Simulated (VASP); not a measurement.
TaS2 in VASP: convergence with k mesh

Input of the first run (k mesh 2 × 2 × 2); the others differ in this setting and in those tied to it:

Contents of INCAR:

```
SYSTEM = TaS2
ALGO = Normal
EDIFF = 1E-6
ENCUT = 500
ISIF = 2
ISMEAR = 0
LASPH = .TRUE.
LCHARG = .FALSE.
LMIXTAU = .TRUE.
LREAL = .FALSE.
LWAVE = .FALSE.
METAGGA = R2SCAN
NBANDS = 16
NELM = 80
PREC = Accurate
SIGMA = 0.02
```

Contents of KPOINTS:

```
k-points
0
G
  2 2 2
  0 0 0
```

POSCAR

```
TaS2
1.0
    1.6688130158      0.9634896439      6.3284135830
   -1.6688130158      0.9634896439      6.3284135830
    0.0000000000     -1.9269792878      6.3284135830
Ta S
1 2
Direct
    0.1667489900      0.1667489900      0.1667489900
    0.4184459300      0.4184459300      0.4184459300
    0.5818050800      0.5818050800      0.5818050800
```

Potentials or basis: VASP PAW PBE potentials, release 64 (Ta, S).

Run with:

```console
$ cat potpaw_PBE.64/Ta/POTCAR potpaw_PBE.64/S/POTCAR > POTCAR
$ mpirun -np 1 vasp_std > vasp.out
```

Measurements of this composition are mostly on another form, of space group No. 194.

Hardware: 1 thread of AMD EPYC 7R13 Processor (Zen 3), on a shared host.

| k mesh | energy less the tightest run, at zero smearing (meV/atom) | pressure (GPa) | largest force (eV/Å) | SCF cycles | CPU time (s) | peak memory (GiB) |
| --- | --- | --- | --- | --- | --- | --- |
| 2 × 2 × 2 | 260.70 | 1.24 | 0.561 | 17 | 62 | 0.32 |
| 3 × 3 × 3 | -8.06 | -0.71 | 0.221 | 17 | 88 | 0.33 |
| 4 × 4 × 4 | 38.41 | -0.25 | 0.075 | 17 | 170 | 0.33 |
| 5 × 5 × 5 | -13.67 | -0.84 | 0.145 | 17 | 250 | 0.34 |
| 7 × 7 × 7 | -4.15 | -0.74 | 0.065 | 17 | 540 | 0.35 |
| 8 × 8 × 8 | 0.00 | -0.64 | 0.128 | 18 | 840 | 0.36 |
| 10 × 10 × 10 | timed out after 960 s | - | - | - | - | - |
| 13 × 13 × 13 | timed out after 960 s | - | - | - | - | - |

Not settled before the last step: the energy (to 1 meV/atom), the pressure (to 0.1 GPa), the largest force (to 0.005 eV/Å). Meshes of other sizes hit other points, so gaps and Fermi surfaces needn't settle smoothly. The tightest run that finished is the yardstick and may itself not be fully converged.

Caveat, for the tightest run too: the PAW data sets were made with another functional, which shifts forces and pressure a little. Spin-orbit coupling is left out, which matters for the levels of Ta.
